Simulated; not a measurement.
Crystal: HfTaNO3.

```xyz
6
Lattice="3.5235 0.0000 0.0000 0.0000 3.5896 0.0000 0.0000 0.0000 5.2943" Properties=species:S:1:pos:R:3 pbc="T T T"
Ta    1.7617    1.7948    4.0272
Hf    0.0000    0.0000    1.2604
O     0.0000    1.7948    0.3135
O     1.7617    0.0000    2.3208
O     0.0000    1.7948    3.0421
N     1.7617    0.0000    4.9188
```

The cell comes from a database or a generator and needn't be the stable form of this composition.

Base run:

* Program: an electronic-structure code
* Functional: HSE06
* Potentials or basis: built-in PAW
* Cutoff: 420 eV
* Density cutoff: 1680 eV
* k mesh: 6 × 6 × 4
* Occupations: fixed
* Spin: no spin polarisation

Its results: band gap on the k mesh 3.01 eV, indirect (least direct gap 3.12 eV); largest force 0.385 eV/Å.

**Question.** The run is repeated on the same cell with these changes: functional from HSE06 to PBE0; level from hse06 to pbe0. What comes out?

**Answer.** Band gap on the k mesh 3.72 eV, indirect (least direct gap 3.84 eV); largest force 0.380 eV/Å.

Caveats: spin-orbit coupling is left out, which moves the levels of the heavy elements; the PAW data sets come from PBE, with cores solved anew for the run's functional, which leaves a small shift of forces and pressure.

Not every run made on this cell is shown here.

Wall times with 6 atoms in the input: HSE06 band structure, 57 s; PBE0 band structure, 58 s. They ran on one NVIDIA H100 GPU, with 2 threads of AMD EPYC 7R13 (Zen 3). Each time covers all that its run computed. The hosts were shared, and the program was a development build.
